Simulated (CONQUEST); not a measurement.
The system is SiC (Moissanite 3C).

```
Si C
1.0
     3.08157    0.00000    0.00000
     0.00000    3.08157    0.00000
     0.00000    0.00000    4.35800
Si C
2 2
Direct
  0.00000 0.00000 0.00000
  0.50000 0.50000 0.50000
  0.00000 0.50000 0.25000
  0.50000 0.00000 0.75000
```

| Item | Value |
| --- | --- |
| Program | CONQUEST 1.3 |
| Task | single point |
| Functional | PBE |
| Potentials or basis | PseudoDojo NC PBE, DZ, grid cutoff 120 Ha |
| k mesh | 9 × 9 × 6 |
| Occupations | fermi-dirac, width 0.05 eV |
| Spin | no spin polarisation |

On this cell: pressure 20.2 GPa; largest force zero by symmetry; band gap on the k mesh 1.65 eV.

The same run follows on a disturbed copy (atoms moved at random, drawn with an rms of 0.05 Å):

```
CELL_PARAMETERS angstrom
3.08157 0.00000 0.00000
0.00000 3.08157 0.00000
0.00000 0.00000 4.35800
ATOMIC_POSITIONS crystal
Si 0.49646 0.52373 0.49926
Si 0.99646 0.02373 0.99926
C 0.00593 0.51903 0.26403
C 0.50593 0.01903 0.76403
```

Problem. What does the disturbed cell give?

Solution. The energy moves by +30.7 meV/atom; pressure 21.2 GPa; largest force 1.736 eV/Å; band gap on the k mesh 1.31 eV.

Forces on the atoms (eV/Å):
```
Si   0.822 -0.264  1.501
Si   0.822 -0.264  1.501
C   -0.829  0.254 -1.504
C   -0.829  0.254 -1.504
```

Caveats: the atomic basis is small; an odd mesh through Γ misses points on the zone boundary, where band edges often lie; the basis of atomic orbitals isn't converged, which shifts pressures, moduli and gaps; so large a pressure means that the cell lies far from this level's equilibrium, or that cutoff or potentials fall short (some runs); the run breaks the cell's symmetry a little (some runs); the box holds several primitive cells, so bands are folded and the points are those of the box's own zone (some runs).

Of two timed runs behind this (PBE single point), the shorter took 19 s of wall time and the longer 20 s, on one thread of AMD EPYC 9R45 (Zen 5). Launch command: `Conquest`. The hosts were shared with other jobs.
